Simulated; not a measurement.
# LaCoAsO: single point with PBE

LaCoAsO:

```
CELL_PARAMETERS angstrom
4.10518 0.00000 0.00000
0.00000 4.10518 0.00000
0.00000 0.00000 8.24037
ATOMIC_POSITIONS crystal
La 0.50620 0.99422 0.14792
La 0.98894 0.50000 0.85018
As 0.50214 0.99597 0.62523
As 0.99826 0.49046 0.37067
Co 0.50287 0.49599 0.50358
Co 0.99945 0.99307 0.49731
O 0.50504 0.50361 0.00751
O 0.01597 0.99889 0.00408
```

The cell is a database's computed one.

The cell isn't the ideal one: atoms moved at random, drawn with an rms of 0.05 Å.

* Program: an electronic-structure code
* Task: single point
* Functional: PBE
* Potentials or basis: built-in PAW
* Cutoff: 420 eV (not typed: the program's choice for these potentials)
* k mesh: 7 × 7 × 4
* Occupations: fermi-dirac, width 0.05 eV
* Spin: collinear spin, ferromagnetic start
* Starting moments: [0.0, 0.0, 0.0, 0.0, 2.0, 2.0, 0.0, 0.0] μB

```yaml
Pressure: 1.4 GPa
Largest_force: 1.197 eV/Å
Band_gap_on_the_k_mesh: none (metal or under the smearing width)
Net_moment: 1.23 μB per cell
Absolute_moment: 1.34 μB per cell
Site_moments: La +0.00, -0.00; As +0.00; Co +0.62; O -0.00 μB
```

Forces in eV/Å, atoms in the order of the input:
```
La   0.018  0.183  0.121
La   0.419 -0.027  0.596
As  -0.130 -0.003  1.190
As   0.187  0.149 -0.720
Co  -0.159 -0.007 -0.330
Co   0.124 -0.087  0.101
O    0.005 -0.230 -0.516
O   -0.465  0.022 -0.442
```

Stress tensor (GPa, compression positive):
```
 0.18 -0.03 -0.62
-0.03  1.26  0.10
-0.62  0.10  2.65
```

Levels at points of the mesh, in eV from the Fermi level:
Spin up:
| k point | band 45 | band 46 | band 47 | band 48 | band 49 | band 50 | band 51 | band 52 | band 53 | band 54 |
| --- | --- | --- | --- | --- | --- | --- | --- | --- | --- | --- |
| (0.00, 0.00, 0.00) | -1.37 | -1.15 | -0.92 | -0.88 | -0.67 | 1.58 | 1.66 | 2.09 | 2.13 | 2.14 |
| (0.00, 0.00, -0.50) | -1.37 | -1.15 | -0.92 | -0.89 | -0.54 | 1.27 | 1.51 | 1.94 | 1.96 | 2.07 |
Spin down:
| k point | band 44 | band 45 | band 46 | band 47 | band 48 | band 49 | band 50 | band 51 | band 52 | band 53 |
| --- | --- | --- | --- | --- | --- | --- | --- | --- | --- | --- |
| (0.00, 0.00, 0.00) | -1.09 | -1.01 | -0.54 | -0.51 | -0.26 | 0.12 | 1.65 | 1.73 | 2.12 | 2.33 |
| (0.00, 0.00, -0.50) | -1.01 | -0.96 | -0.55 | -0.52 | -0.19 | 0.12 | 1.32 | 1.51 | 2.12 | 2.15 |

Wall time 2.1 min on 4 threads of AMD EPYC 7R43 64-Core Processor (Zen 3), with other jobs on the host, peak memory 1.4 GiB.

Caveat: semilocal functionals often make such compounds metallic where correlation or magnetic order opens a gap, which also shifts bond lengths. The run has no spin-orbit coupling, so splittings on La are missing.
